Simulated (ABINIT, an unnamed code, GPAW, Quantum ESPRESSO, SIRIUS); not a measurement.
## One calculation of TiAu, 5 ways

```
CELL_PARAMETERS angstrom
2.98648 0.00000 0.00000
-1.49324 2.58636 0.00000
0.00000 0.00000 4.55402
ATOMIC_POSITIONS crystal
Au 0.33333 0.66667 0.50000
Ti 0.00000 0.00000 0.00000
```

Measurements of this composition are mostly on another form, of space group No. 51.

Alike in all runs: task single point; functional PBEsol; k mesh 10 × 10 × 6; occupations fermi-dirac, width 0.05 eV; no spin polarisation; no spin-orbit coupling. Pressure is positive in compression and, in plane waves, holds the error of the finite cutoff.

| program and potentials | plane-wave cutoff (eV) | notes | pressure (GPa) |
| --- | --- | --- | --- |
| ABINIT, PseudoDojo NC SR PBEsol v0.4.1 standard | 1143 | 15.5 valence electrons an atom on average | -7.40 |
| unnamed code, all-electron LAPW, scalar-relativistic | - | - | -7.28 |
| Quantum ESPRESSO, GBRV 1.5 PBEsol | 612 | 11.5 valence electrons an atom on average | -7.50 |
| GPAW, PAW data sets generated for this functional | 600 | 11.5 valence electrons an atom on average; this data set often lies off other programs | -6.61 |
| SIRIUS, PseudoDojo 0.4.1 PBEsol standard (scalar relativistic) | 1152 | 15.5 valence electrons an atom on average | -7.40 |

The pressure spans -7.50 (Quantum ESPRESSO, GBRV 1.5 PBEsol) to -6.61 GPa (GPAW, PAW data sets generated for this functional), with all-electron results at -7.28.

The functional is the same throughout but for its coding, so the spread measures potentials, basis and numerics; runs on potential files found faulty are left out.

Wall times with 2 atoms in the input: PBEsol single point in the unnamed code, 28 s on one thread, on Arm Neoverse V2. The times give a sense of scale. The hosts were shared, and the unnamed code was a development build. Quantum ESPRESSO was version 7.5.
